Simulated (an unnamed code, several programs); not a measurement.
CsLiMoO4 (F-43m) from a database structure, relaxed with r2SCAN in the unnamed code (plane waves, PAW): space group F-43m (No. 216), cubic; conventional cell a = 8.414 Å, 21.28 Å³ an atom. Cs is surrounded by 12 O at 3.50 Å and 4 Li at 3.64 Å; Li is surrounded by 4 O at 1.88 Å and 4 Cs at 3.64 Å; Mo is surrounded by 4 O at 1.76 Å; O is surrounded by 1 Mo at 1.76 Å and 1 Li at 1.88 Å and 3 Cs at 3.50 Å. The cell was then scaled with its shape and fractional coordinates held, which makes it stiffer than a relaxed compression. Spin-unpolarised throughout; all numbers are computed.

```
V (Å³/atom)  E (meV/atom)
     19.999         22.96
     20.637          5.46
     21.275          0.00
     22.552         18.55
```

Question: Pass a cubic E = c₀ + c₁u + c₂u² + c₃u³, with u = V − 21.116 Å³, through these points.

Answer: c₀ = 0.33, c₁ = -4.127, c₂ = 13.250, c₃ = -1.0713 (meV and Å³).

Question: Where is the minimum, and what bulk modulus follows?

Answer: dE/du = 0 at u = +0.159, so V₀ = 21.27 Å³. B = V₀ d²E/dV² = 21.27 × (2c₂ + 6c₃u) = 21.27 × 25.479 = 542 meV/Å³, and 1 meV/Å³ is 0.16022 GPa: 87 GPa. A third-order Birch-Murnaghan fit to all five points gives 21.28 Å³ and 86 GPa.

Question: Predict the energy and the pressure at the withheld volume, 21.914 Å³.

Answer: With u = +0.798: E ≈ 4.93 meV and P = −dE/dV ≈ -2.40 GPa. The run gives 4.87 meV and, from its stress, -2.38 GPa.

Timing: 5 of the runs behind this (r2SCAN single point; inputs of 7 atoms) took 4.2 to 4.4 s of wall time each (median 4.2 s), on 2 threads of Arm Neoverse V2. Launch command: `dft run input.yaml --threads 2 --pin off --max-ram 3686MiB --backend cpu --events-out ev --progress --plain --runs-dir out`. The hosts were shared, and the unnamed code was a development build.
